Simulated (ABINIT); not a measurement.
The system is CaGa2.

```
Ga Ca
1.0
     4.23886    0.00000    0.00000
    -2.11943    3.67096    0.00000
     0.00000    0.00000    4.41641
Ga Ca
2 1
Direct
  0.66667 0.33333 0.50000
  0.33333 0.66667 0.50000
  0.00000 0.00000 0.00000
```

The cell comes from a database or a generator and needn't be the stable form of this composition.

```yaml
Program: ABINIT 10.8.3 (patched build)
Task: single point
Functional: PBE
Potentials_or_basis: JTH PAW PBE v2.0
Cutoff: 517 eV
k_mesh: 7 × 7 × 6
Occupations: fermi-dirac, width 0.05 eV
Spin: no spin polarisation
```

On this cell: pressure 1.3 GPa; largest force under 0.003 eV/Å; band gap on the k mesh none (metal or under the smearing width).

The same run follows on a disturbed copy (atoms moved at random, drawn with an rms of 0.05 Å):

```
CELL_PARAMETERS angstrom
4.23886 0.00000 0.00000
-2.11943 3.67096 0.00000
0.00000 0.00000 4.41641
ATOMIC_POSITIONS crystal
Ga 0.66973 0.32777 0.49388
Ga 0.33084 0.67016 0.49730
Ca 0.00730 0.00518 0.99867
```

What does the disturbed cell give?

The energy (extrapolated to zero smearing) moves by +3.9 meV/atom; pressure 1.3 GPa; largest force 0.387 eV/Å; band gap on the k mesh none (metal or under the smearing width).

Forces in eV/Å, atoms in the order of the input:
```
Ga  -0.277  0.270  0.023
Ga   0.312 -0.223  0.017
Ca  -0.035 -0.047 -0.040
```

Stress tensor (GPa, compression positive):
```
1.24 0.67 0.01
0.67 2.33 0.00
0.01 0.00 0.41
```

Of two timed runs behind this (PBE single point; inputs of 3 atoms), the shorter took 43 s of wall time and the longer 3.9 min, on one thread of Arm Neoverse V1. Launch command: `abinit run.abi > log 2>&1`. The hosts were shared with other jobs, which can slow a run.
